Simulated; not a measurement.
## YSi₂Pd₂: energy from the work of forces and stress

```
Y Si Pd
1.0
    -2.06250    2.06250    4.92100
     2.06250   -2.06250    4.92100
     2.06250    2.06250   -4.92100
Y Si Pd
1 2 2
Cartesian
  0.0000 0.0000 0.0000
  0.0000 0.0000 3.6908
  0.0000 0.0000 6.1513
  0.0000 2.0625 2.4605
  2.0625 0.0000 2.4605
```

Method: DFT PBEsol, scalar-relativistic, plane waves, PAW.

Cutoff 420 eV; k points 12×12×12 on the computed 5-atom cell (Γ-centred); Gaussian smearing, width 0.10 eV; no spin polarisation.

At the start the stress (GPa, compression positive, xx yy zz yz xz xy) is 1.80 1.80 -1.17 0.00 0.00 0.00 and the forces (eV/Å) are Y1 (0.00, 0.00, 0.00); Si2 (0.00, 0.00, 1.21); Si3 (0.00, 0.00, -1.21); Pd4 (0.00, 0.00, 0.00); Pd5 (0.00, 0.00, 0.00). Each variant moves atoms by u and then strains the cell by ε, so an atom ends at (r + u)(1 + ε); shears are tensor components, each standing twice in ε. The starting volume is 83.73 Å³.

Variant 1: strain (xx yy zz yz xz xy, %) 1.17 1.17 10.17 0.00 0.00 0.00, moves (Å) Si2 (0.000, 0.000, -0.158); Si3 (0.000, 0.000, 0.158). There the stress is -4.12 -4.12 -12.52 0.00 0.00 0.00 GPa and the forces (eV/Å) are Y1 (0.00, 0.00, 0.00); Si2 (0.00, 0.00, 1.50); Si3 (0.00, 0.00, -1.50); Pd4 (0.00, 0.00, 0.00); Pd5 (0.00, 0.00, 0.00).

Variant 2: strain (xx yy zz yz xz xy, %) 1.93 1.93 7.93 0.00 0.00 0.00, moves (Å) Si2 (0.000, 0.000, 0.237); Si3 (0.000, 0.000, -0.237). There the stress is -15.13 -15.13 -9.95 0.00 0.00 0.00 GPa and the forces (eV/Å) are Y1 (0.00, 0.00, 0.00); Si2 (0.00, 0.00, -3.39); Si3 (0.00, 0.00, 3.39); Pd4 (0.00, 0.00, 0.00); Pd5 (0.00, 0.00, 0.00).

Variant 3: strain (xx yy zz yz xz xy, %) -3.20 -3.20 -1.70 0.00 0.00 0.00, moves (Å) Si2 (0.000, 0.000, 0.158); Si3 (0.000, 0.000, -0.158). There the stress is 9.09 9.09 19.62 0.00 0.00 0.00 GPa and the forces (eV/Å) are Y1 (0.00, 0.00, 0.00); Si2 (0.00, 0.00, -2.28); Si3 (0.00, 0.00, 2.28); Pd4 (0.00, 0.00, 0.00); Pd5 (0.00, 0.00, 0.00).

Variant 4: strain (xx yy zz yz xz xy, %) 2.63 2.63 8.63 0.00 0.00 0.00, moves (Å) Si2 (0.000, 0.000, -0.095); Si3 (0.000, 0.000, 0.095). There the stress is -9.10 -9.10 -15.40 0.00 0.00 0.00 GPa and the forces (eV/Å) are Y1 (0.00, 0.00, 0.00); Si2 (0.00, 0.00, 0.95); Si3 (0.00, 0.00, -0.95); Pd4 (0.00, 0.00, 0.00); Pd5 (0.00, 0.00, 0.00).

Q: Estimate each change of free energy from forces and stresses by the trapezoid rule along the path (r + tu)(1 + tε), t from 0 to 1, and compare with the computed change.

A: The derivative of the energy along the path is −F·u(1 + tε) for the atoms and −V σ(1 + tε)⁻¹ : ε for the cell, with F, σ and V taken at t (σ positive in compression; 1 eV/Å³ = 160.2 GPa). Averaging t = 0 and t = 1 gives, in meV per atom:
| variant | work on atoms | work on cell | sum | computed |
| --- | --- | --- | --- | --- |
| 1 | 90.5 | 77.8 | 168.3 | 196.6 |
| 2 | 116.0 | 77.7 | 193.6 | 191.0 |
| 3 | 32.7 | 50.3 | 82.9 | 53.7 |
| 4 | 42.5 | 101.3 | 143.9 | 162.3 |

The rule is exact for a quadratic energy surface and overshoots a term ct³ by c/2, so the difference between the last two columns measures the net anharmonic part along the path (terms of opposite sign can cancel, and the finite basis adds a little): 1 to 55 % here. The largest difference belongs to a path far outside the harmonic range.

Time and hardware: 5 timed runs behind this (PBEsol single point; inputs of 5 atoms) took 20 to 28 s of wall time each (median 24 s), on one thread (processor not recorded). The program was a development build.
